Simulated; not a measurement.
A plane-wave DFT run (scalar-relativistic PAW potentials unless the input names others): input and command.

```yaml
crystal:
  lattice:
    - [-3.4034940821, 3.4034940821, 2.9599368279]
    - [3.4034940821, -3.4034940821, 2.9599368279]
    - [3.4034940821, 3.4034940821, -2.9599368279]
  atoms:
    - { symbol: Rh, position: [0.25, 0.25, 0.0] }
    - { symbol: Rh, position: [0.75, 0.75, 0.0] }
    - { symbol: Pb, position: [0.6656624822, 0.1656624822, 0.8313249644] }
    - { symbol: Pb, position: [0.1656624822, 0.3343375178, 0.5] }
    - { symbol: Pb, position: [0.3343375178, 0.8343375178, 0.1686750356] }
    - { symbol: Pb, position: [0.8343375178, 0.6656624822, 0.5] }
basis:
  ecutwfc: 420
kpoints:
  mp_grid: { grid: [8, 8, 8] }
hamiltonian:
  xc: pbe
scf:
  occupations: { method: fixed }
  max_iter: 75
output:
  forces: true
  eigenvalues: true
  stress: true
```

```bash
dft run input.yaml --threads 1 --pin off --max-ram 2560MiB --backend cpu --events-out ev --progress --plain --runs-dir out
```

Abridged log:
```
Pseudopotentials: kind: paw
Pseudopotential: Rh, paw, valence charge 17, recommended cutoff 420 eV (normal)
Pseudopotential: Pb, paw, valence charge 14, recommended cutoff 420 eV (normal)
Functional definition: PBE
Crystal: 6 atoms, lattice volume = 137.149 Å³
Basis set: ecut = 420 eV, 2677 PW (Γ), exchange–correlation on 80×80×80 points (8 copies of the dense FFT grid, shifted against one another)
Bands: 54, of which v1, the nominal top of the filled ones, is band 45 counted from 1 (44 counted from 0)
Symmetry: 16 space group operations
Space group: I4/mcm (ITA 140), of the structure as read, at distance tolerance 5.2e-5 Å
k-points: 59 of 512
Initial density: superposition of atomic densities (neutral atoms: chi_scale 0, normalization atom), corrected by the library's trained network
Initial wavefunctions: pseudopotential atomic-orbital guess
Functional: x = pbe(κ = 0.804, μ = 0.21951497), c = pbe(β = 0.06672455)
SCF iter   1: F=—  HF=-60431.621541 eV  |F-HF|=—  |Δ(HF+E_count)|=         —  Δρ=2.78e-3  dr2=7.86e-3  ethr=1.77e-3  ⟨swp⟩=4.8  Hψ=11298  notcnv=0  defer=404
SCF iter   2: F=—  HF=-60431.622970 eV  |F-HF|=—  |Δ(HF+E_count)|=   1.43e-3  Δρ=1.70e-3  dr2=5.61e-3  ethr=8.73e-6  ⟨swp⟩=2.7  Hψ=6762  notcnv=0  defer=408
SCF iter   3: F=—  HF=-60431.622787 eV  |F-HF|=—  |Δ(HF+E_count)|=   1.82e-4  Δρ=1.06e-3  dr2=1.43e-3  ethr=6.24e-6  ⟨swp⟩=2.0  Hψ=3748  notcnv=0  defer=408
SCF iter   4: F=—  HF=-60431.622773 eV  |F-HF|=—  |Δ(HF+E_count)|=   1.39e-5  Δρ=4.19e-4  dr2=2.18e-4  ethr=1.59e-6  ⟨swp⟩=1.9  Hψ=3310  notcnv=0  defer=407
SCF iter   5: F=—  HF=-60431.622773 eV  |F-HF|=—  |Δ(HF+E_count)|=   1.26e-7  Δρ=9.99e-5  dr2=1.50e-5  ethr=2.42e-7  ⟨swp⟩=2.2  Hψ=3626  notcnv=0  defer=397
SCF iter   6: F=—  HF=-60431.622779 eV  |F-HF|=—  |Δ(HF+E_count)|=   6.03e-6  Δρ=1.33e-5  dr2=2.80e-7  ethr=1.66e-8  ⟨swp⟩=2.0  Hψ=3737  notcnv=0  defer=394
SCF iter   7: F=-60431.622779 eV  HF=-60431.622779 eV  |F-HF|=1.46e-10  |Δ(HF+E_count)|=   4.33e-8  Δρ=2.23e-6  dr2=5.35e-9  ethr=1.11e-10  ⟨swp⟩=13.5  Hψ=18541  notcnv=0
SCF 1 converged in 7 iterations: F = -60431.622779 eV  dr2 = 5.35e-9
SCF converged after 7 iterations
Free energy (F): -60431.622779 eV
Harris-Foulkes:  -60431.622779 eV  (|F-HF|=1.46e-10)
Internal energy: -60431.622779 eV  (E = F + TS)
E sigma→0 (E₀):  -60431.622779 eV
Fermi energy:    14.807445 eV
--- Forces (eV/Å), atoms counted from 1 ---
  atom   1  Rh     0.00000000     0.00000000     0.00000000
  atom   2  Rh     0.00000000     0.00000000     0.00000000
  atom   3  Pb     0.04268000     0.04268000     0.00000000
  atom   4  Pb    -0.04268000     0.04268000     0.00000000
  atom   5  Pb    -0.04268000    -0.04268000     0.00000000
  atom   6  Pb     0.04268000    -0.04268000     0.00000000
--- Stress (GPa, compression-positive) ---
       -0.065129       0.000000       0.000000
        0.000000      -0.065129       0.000000
        0.000000       0.000000       0.895486
  P = ⅓ Tr σ = 0.2551 GPa (2.551 kbar)
```

Find the fault.

The fault is fixed occupations on a metal: they fill the same number of bands at every k-point, while the true filling differs from point to point (scf.occupations: {"method": "gaussian", "width": 0.1} → {"method": "fixed"}, the first being the value of the sound run). Setting it back cures it. The log, from which this was withheld above, says: «WARN: a fill by count may have filled part of one level: at k-index 18 the highest filled band, 14.807445 eV, and the lowest empty band, 14.807445 eV, stand 7.105e-15 eV apart, within the solve's uncertainty, 3.162e-4 eV. If they are one level, whatever splits it, however little, can move the result. A smearing (`scf.occupations.method` with a `width`) well over the split that the run's distortions make …» The run converged all the same, with an energy at zero smearing 24.80 meV/atom above the reference's, pressure 0.26 GPa, largest force 0.060 eV/Å, no gap on the mesh, so convergence alone doesn't show that an input is right. A reference run on usual settings, whose relaxation ended at this geometry, converged, and the end of its own relaxation has pressure -0.02 GPa, largest force 0.004 eV/Å, no gap on the mesh.

It took 35 s on 1 thread of Intel(R) Xeon(R) Platinum 8259CL CPU @ 2.50GHz (Skylake/Cascade Lake), with other jobs on the host, peak memory 0.65 GiB.